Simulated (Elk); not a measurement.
## CuI (Marshite) in Elk: the effect of functional

CuI (Marshite):

```
CELL_PARAMETERS angstrom
0.00000 3.03150 3.03150
3.03150 0.00000 3.03150
3.03150 3.03150 0.00000
ATOMIC_POSITIONS crystal
I 0.00000 0.00000 0.00000
Cu 0.75000 0.75000 0.75000
```

Alike in all runs:

```yaml
Program: Elk 11.2.3 (patched build)
Task: band structure
Potentials_or_basis: APW+lo
rgkmax: 8
k_mesh: 8 × 8 × 8
Occupations: fermi-dirac, width 0.05 eV
Spin: no spin polarisation
```

| functional | gap on the mesh (eV) |
| --- | --- |
| LDA | ? |
| PBEsol | 1.00 |
| TB-mBJ | 2.27 |

**Question.** What does the run with functional LDA give?

**Answer.** gap on the mesh 0.94 eV.

Caveats: spin-orbit coupling is left out, which moves the levels of the heavy elements; some core charge leaks from the spheres; this is a model potential without an energy functional, so only levels have meaning (some runs).

Wall time of the runs with 2 atoms in the input: LDA band structure, 34 s; PBEsol band structure, 40 s; TB-mBJ band structure, 5 min. They ran on 2 threads of Arm Neoverse V1. The times give a sense of scale, and aren't a controlled comparison. The hosts were shared with other jobs.
